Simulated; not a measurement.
# KNaThF₆: Na-23 NMR of the central transition

Cell: a structure deposited in the COD, atoms as given.

Space group P-3 (No. 147); a = 6.3073, c = 7.8907 Å, γ = 120.00°.

| site | Wyckoff | site symmetry | x | y | z |
| --- | --- | --- | --- | --- | --- |
| K | 2d | 3.. | 0.3333 | 0.6667 | 0.6080 |
| Na | 2c | 3.. | 0.0000 | 0.0000 | 0.2360 |
| Th | 2d | 3.. | 0.3333 | 0.6667 | 0.1221 |
| F7 | 6g | 1 | 0.1040 | 0.3810 | 0.3220 |
| F13 | 6g | 1 | 0.3950 | 0.3190 | 0.0970 |

One atom of each set is listed.

Level of theory: DFT, PBE, plane waves and PAW, scalar-relativistic, 420 eV cutoff, Γ-centred 4×4×3 k-points, Fermi–Dirac smearing 0.02 eV.

Na-23 has I = 3/2 and Q = 104.0 mb (Pyykkö 2018); at 16.4 T its Larmor frequency is ν₀ = 184.8 MHz. Only the quadrupole interaction is simulated: positions count from each site's isotropic chemical shift, and J coupling is left out, as are shift anisotropy and dipolar coupling, which fast spinning averages.

Task: Simulate the second-order pattern (fast magic-angle spinning, Gaussian broadening 0.3 kHz) of site Na (6 F at 2.26–2.54 Å).

Result: The calculation gives C_Q = 4.08 MHz and η = 0.00, so ν_Q = 2.04 MHz and the centre of gravity lies at -12.2 ppm (-2.25 kHz).

| offset (kHz) | height |
| --- | --- |
| -5.855 | 0 |
| -5.683 | 2 |
| -5.510 | 5 |
| -5.338 | 6 |
| -5.165 | 6 |
| -4.993 | 6 |
| -4.821 | 6 |
| -4.648 | 6 |
| -4.476 | 7 |
| -4.303 | 7 |
| -4.131 | 7 |
| -3.958 | 7 |
| -3.786 | 13 |
| -3.614 | 45 |
| -3.441 | 81 |
| -3.269 | 70 |
| -3.096 | 55 |
| -2.924 | 48 |
| -2.752 | 45 |
| -2.579 | 43 |
| -2.407 | 42 |
| -2.234 | 42 |
| -2.062 | 43 |
| -1.889 | 44 |
| -1.717 | 46 |
| -1.545 | 50 |
| -1.372 | 56 |
| -1.200 | 67 |
| -1.027 | 92 |
| -0.855 | 100 |
| -0.683 | 42 |
| -0.510 | 5 |

An axis of threefold or higher order runs through Na, so V_zz lies along it and η is zero.

The largest force is 0.4 eV/Å, so the atoms aren't at the calculated equilibrium and relaxing them would move these values.

Cost: a run of the calculation behind this (18 atoms in its input) needed 31 s (wall time) on one thread of Arm Neoverse V1. Command: `dft run input.yaml --threads 1 --pin off --max-ram 3072MiB --backend cpu --events-out ev --progress --plain --runs-dir out`. The host was shared, and the program was a development build.
